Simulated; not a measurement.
**Notes on RbCuO**

```
Rb Cu O
1.0
    -4.84731    4.84731    2.94591
     4.84731   -4.84731    2.94591
     4.84731    4.84731   -2.94591
Rb Cu O
4 4 4
Direct
  0.25000 0.43000 0.18000
  0.57000 0.75000 0.82000
  0.25000 0.07000 0.82000
  0.93000 0.75000 0.18000
  0.89700 0.10000 0.49700
  0.90000 0.39700 0.79700
  0.60300 0.40000 0.50300
  0.60000 0.10300 0.20300
  0.75000 0.93000 0.18000
  0.07000 0.25000 0.82000
  0.75000 0.57000 0.82000
  0.43000 0.25000 0.18000
```

The numbers come from plane-wave PAW DFT: PBE, with U_eff = 4.7 eV on Cu d (all-electron-ortho-atomic projectors), no spin polarisation, 420 eV, 5×5×5 Γ-centred k points, fermi-dirac occupations (width 0.1 eV). Nothing was relaxed.

- Contacts: Cu–O at 2.18 Å: least valence density 0.40 e/Å³ and ELF 0.15 there. Rb–O at 2.47 Å: least valence density 0.26 e/Å³ and ELF 0.09 there, a closed-shell (ionic or weak) contact. Both are smooth PAW fields, read partly inside the augmentation spheres.
- Stress: The pressure is -1.9 GPa (compression positive), so with the atoms held at these fractions the cell would first shrink; the forces are large, so a full relaxation may end otherwise. The principal stresses -3.7, -3.7, 1.8 GPa differ, so its shape would change too.
- Electronic structure: The gap is 1.38 eV, indirect (the least direct gap found is 1.40 eV).
- Charges: Bader charges in e: Rb +0.78, Cu +0.33, O -1.11. In the mean Rb gives up most and O takes most.
- Forces: The largest is on O9 (and as large on other atoms): 4.11 eV/Å, components (4.11, 0.01, 0.00). It makes 41° with the line to a nearest neighbour, Cu5 at 2.18 Å, pointing towards it.
- Band edges: Within 0.7 eV of the edges, the states project mainly on O p (76 %) and Cu d (15 %) below the gap and on O p (37 %), Cu s (19 %) and Rb s (15 %) above it.

Origin: a database entry at a rescaled volume. Caveats: forces this large suggest misplaced atoms in the database entry; atoms or cell far from equilibrium.

Run time: the run behind this (12 atoms in its input) took 2.5 min (wall time) on one thread (processor not recorded). The program was a development build.
